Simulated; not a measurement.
Crystal: LiBr.

```
Br Li
1.0
     0.00000    2.75065    2.75065
     2.75065    0.00000    2.75065
     2.75065    2.75065    0.00000
Br Li
1 1
Direct
  0.50000 0.50000 0.50000
  0.00000 0.00000 0.00000
```

Base run:

| Item | Value |
| --- | --- |
| Program | unnamed code |
| Functional | LDA |
| Potentials or basis | built-in PAW |
| Cutoff | 420 eV (not typed: the program's choice for these potentials) |
| k mesh | 8 × 8 × 8 |
| Occupations | fermi-dirac, width 0.05 eV |
| Spin | no spin polarisation |

Its results: band gap on the k mesh 4.64 eV, direct; pressure -2.8 GPa.

The run is repeated on the same cell with these changes: functional from LDA to PBE. What comes out?

Band gap on the k mesh 4.94 eV, direct; pressure 0.1 GPa.

PBE binds less tightly than LDA, so the same cell stands under more pressure.

Caveats: the PAW data sets come from PBE, with cores solved anew for the run's functional, which leaves a small shift of forces and pressure (some runs).

Wall time of the runs with 2 atoms in the input: PBE band structure, 2 s; LDA band structure, 2.7 s. They ran on one thread of Intel Xeon at 2.3 GHz. This isn't a like-for-like benchmark. The hosts were shared, so the times are rough. The program was a development build.
